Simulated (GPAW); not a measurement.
# Au: relaxation of cell and atoms with PBEsol+D4

Au:

```xyz
1
Lattice="0.0000 2.0350 2.0350 2.0350 0.0000 2.0350 2.0350 2.0350 0.0000" Properties=species:S:1:pos:R:3 pbc="T T T"
Au    0.0000    0.0000    0.0000
```

```yaml
Program: GPAW 26.7.0
Task: relaxation of cell and atoms
Functional: PBEsol
Dispersion: D4
Potentials_or_basis: PAW data sets generated in the run's folder for this functional
Cutoff: 600 eV
Basis: pw
k_mesh: 11 × 11 × 11
Occupations: fermi-dirac, width 0.05 eV
Spin: no spin polarisation
Target_pressure: 5 GPa
Maxiter: 150
Optimizer: FIRE
Fmax: 0.05 eV/Å
Max_steps: 40
Target_pressure: 5 GPa
Convergence: density=1e-05 forces=0.0001
```

```yaml
Relaxed_volume: 16.52 Å³/atom
Relaxed_cell: a = 2.859 Å, b = 2.859 Å, c = 2.859 Å, α = 60.00°, β = 60.00°, γ = 60.00°
Space_group_after_relaxing_to_0.05_Å: Fm-3m (No. 225)
Energy_change_on_relaxing_the_enthalpy_is_what_falls: +6.8 meV/atom
Ionic_steps: 6
Pressure_after_relaxing: 5.3 GPa
Band_gap_on_the_k_mesh: none (metal or under the smearing width)
Dispersion_energy_per_atom: -0.408 eV
```

Step by step:
```
step  energy change (eV)  largest force (eV/Å)  pressure (GPa)  volume (Å³)
   1              0.0000                0.0000            1.16        16.85
   2              0.0032                0.0000            3.60        16.65
   3              0.0125                0.0000            7.19        16.38
   4              0.0113                0.0000            6.81        16.41
   5              0.0092                0.0000            6.12        16.46
   6              0.0068                0.0000            5.26        16.52
```

Final structure:
```xyz
1
Lattice="0.0000 2.0215 2.0215 2.0215 0.0000 2.0215 2.0215 2.0215 0.0000" Properties=species:S:1:pos:R:3 pbc="T T T"
Au    0.0000    0.0000    0.0000
```

Levels at points of the mesh, in eV from the Fermi level:
```csv
k point,band 2,band 3,band 4,band 5,band 6,band 7,band 8,band 9,band 10
"(0.00, 0.00, 0.00)",-4.84,-4.84,-4.84,-3.23,-3.23,15.85,19.80,19.80,19.80
```

Wall time 67 s on 1 thread of Arm Neoverse V1, with other jobs on the host, peak memory 0.2 GiB.

Caveat: with this Au data set, volumes or pressures lay over 1.5 % or 2 GPa off other programs in two to four cells of ten; the real-space grid changes only in steps as the cell moves; pairwise dispersion overbinds metals, which lowers pressure and volume. Spin-orbit coupling is left out, which matters for the levels of Au.
